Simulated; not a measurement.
A plane-wave DFT run (scalar-relativistic PAW potentials unless the input names others): input and command.

```yaml
crystal:
  lattice:
    - [0.0, -1.9850550544, -1.9850550544]
    - [-1.9850550544, 0.0, -1.9850550544]
    - [1.9850550544, 1.9850550544, -3.9701101089]
  atoms:
    - { symbol: Pt, position: [0.5215943988, 0.5215943988, 0.5] }
    - { symbol: Pt, position: [-0.0215943988, -0.0215943988, 0.0] }
basis:
  ecutwfc: 420
kpoints:
  mp_grid: { grid: [24, 24, 24] }
hamiltonian:
  xc: pbe
scf:
  occupations: { method: gaussian, width: 0.15 }
  mixing: { algorithm: anderson, beta: 0.001, ndim: 1 }
  max_iter: 60
output:
  forces: true
  eigenvalues: true
  stress: true
```

```bash
dft run input.yaml --threads 2 --pin off --max-ram 5120MiB --backend cpu --events-out ev --progress --plain --runs-dir out
```

Abridged log:
```
Pseudopotentials: kind: paw
Pseudopotential: Pt, paw, valence charge 18, recommended cutoff 420 eV (normal)
Functional definition: PBE
Crystal: 2 atoms, lattice volume = 31.288 Å³
Basis set: ecut = 420 eV, 633 PW (Γ), exchange–correlation on 40×40×72 points (8 copies of the dense FFT grid, shifted against one another)
Bands: 22, of which v1, the nominal top of the filled ones, is band 18 counted from 1 (17 counted from 0)
Symmetry: 4 space group operations
Space group: C2/m (ITA 12), of the structure as read, at distance tolerance 3.2e-5 Å
k-points: 3614 of 13824
Initial density: superposition of atomic densities (neutral atoms: chi_scale 0, normalization atom), corrected by the library's trained network
Initial wavefunctions: pseudopotential atomic-orbital guess
Functional: x = pbe(κ = 0.804, μ = 0.21951497), c = pbe(β = 0.06672455)
SCF iter   1: F=—  HF=-25045.990796 eV  |F-HF|=—  |Δ(HF+E_count)|=         —  Δρ=4.28e-3  dr2=1.28e-3  ethr=1.77e-3  ⟨swp⟩=4.8  Hψ=297093  notcnv=0
SCF iter   2: F=—  HF=-25045.992587 eV  |F-HF|=—  |Δ(HF+E_count)|=   1.79e-3  Δρ=4.29e-3  dr2=1.30e-3  ethr=3.55e-6  ⟨swp⟩=2.3  Hψ=155159  notcnv=0
SCF iter   3: F=—  HF=-25045.992588 eV  |F-HF|=—  |Δ(HF+E_count)|=   1.28e-6  Δρ=4.29e-3  dr2=1.29e-3  ethr=3.55e-6  ⟨swp⟩=1.0  Hψ=79508  notcnv=0
SCF iter   4: F=—  HF=-25045.992584 eV  |F-HF|=—  |Δ(HF+E_count)|=   3.85e-6  Δρ=4.28e-3  dr2=1.29e-3  ethr=3.55e-6  ⟨swp⟩=1.0  Hψ=79508  notcnv=0
SCF iter   5: F=—  HF=-25045.992581 eV  |F-HF|=—  |Δ(HF+E_count)|=   3.50e-6  Δρ=4.28e-3  dr2=1.29e-3  ethr=3.55e-6  ⟨swp⟩=1.0  Hψ=79508  notcnv=0
SCF iter   6: F=—  HF=-25045.992577 eV  |F-HF|=—  |Δ(HF+E_count)|=   3.70e-6  Δρ=4.28e-3  dr2=1.28e-3  ethr=3.55e-6  ⟨swp⟩=1.0  Hψ=79508  notcnv=0
SCF iter   7: F=—  HF=-25045.992573 eV  |F-HF|=—  |Δ(HF+E_count)|=   3.65e-6  Δρ=4.27e-3  dr2=1.28e-3  ethr=3.55e-6  ⟨swp⟩=1.0  Hψ=79508  notcnv=0
SCF iter   8: F=—  HF=-25045.992569 eV  |F-HF|=—  |Δ(HF+E_count)|=   3.84e-6  Δρ=4.27e-3  dr2=1.28e-3  ethr=3.55e-6  ⟨swp⟩=1.0  Hψ=79508  notcnv=0
   ...
SCF iter  53: F=—  HF=-25045.992661 eV  |F-HF|=—  |Δ(HF+E_count)|=   3.74e-7  Δρ=4.09e-3  dr2=1.17e-3  ethr=3.27e-6  ⟨swp⟩=1.0  Hψ=79508  notcnv=0
SCF iter  54: F=—  HF=-25045.992658 eV  |F-HF|=—  |Δ(HF+E_count)|=   3.60e-6  Δρ=4.09e-3  dr2=1.17e-3  ethr=3.26e-6  ⟨swp⟩=1.0  Hψ=79508  notcnv=0
SCF iter  55: F=—  HF=-25045.992654 eV  |F-HF|=—  |Δ(HF+E_count)|=   3.88e-6  Δρ=4.08e-3  dr2=1.17e-3  ethr=3.26e-6  ⟨swp⟩=1.0  Hψ=79508  notcnv=0
SCF iter  56: F=—  HF=-25045.992650 eV  |F-HF|=—  |Δ(HF+E_count)|=   3.47e-6  Δρ=4.08e-3  dr2=1.17e-3  ethr=3.25e-6  ⟨swp⟩=1.0  Hψ=79508  notcnv=0
SCF iter  57: F=—  HF=-25045.992647 eV  |F-HF|=—  |Δ(HF+E_count)|=   3.67e-6  Δρ=4.08e-3  dr2=1.17e-3  ethr=3.24e-6  ⟨swp⟩=1.0  Hψ=79508  notcnv=0
SCF iter  58: F=—  HF=-25045.992671 eV  |F-HF|=—  |Δ(HF+E_count)|=   2.38e-5  Δρ=4.07e-3  dr2=1.16e-3  ethr=3.24e-6  ⟨swp⟩=1.0  Hψ=173472  notcnv=0
SCF iter  59: F=—  HF=-25045.992672 eV  |F-HF|=—  |Δ(HF+E_count)|=   1.44e-6  Δρ=4.07e-3  dr2=1.16e-3  ethr=3.23e-6  ⟨swp⟩=1.0  Hψ=173472  notcnv=0
SCF iter  60: F=—  HF=-25045.992672 eV  |F-HF|=—  |Δ(HF+E_count)|=   7.03e-8  Δρ=4.06e-3  dr2=1.16e-3  ethr=3.23e-6  ⟨swp⟩=1.0  Hψ=173472  notcnv=0
```

Question: Find the fault.

Answer: The fault is mixing far too weak (scf.mixing: not typed → {"algorithm": "anderson", "beta": 0.001, "ndim": 1}, the first being the value of the sound run). Setting it back cures it. The log, from which this was withheld above, says: «Error: did not converge after 60 iterations: dr2 = 1.16e-3 (threshold 1.00e-7), under the density mixer `anderson`; raise `scf.max_iter`, which need not help a stalled SCF, or adjust the mixing (`scf.mixing`) or, under a smearing, its width (`scf.occupations.width`, in either direction: another width is another result); this SCF holds its density and magnetisation to the symmetry operations that it keeps …» The run stopped without converging. A reference run from the same start on usual settings converged with pressure 1.19 GPa, largest force 0.504 eV/Å, no gap on the mesh.

It took 3.5 min on 2 threads of Intel(R) Xeon(R) Processor @ 2.70GHz (shared host), peak memory 1.9 GiB.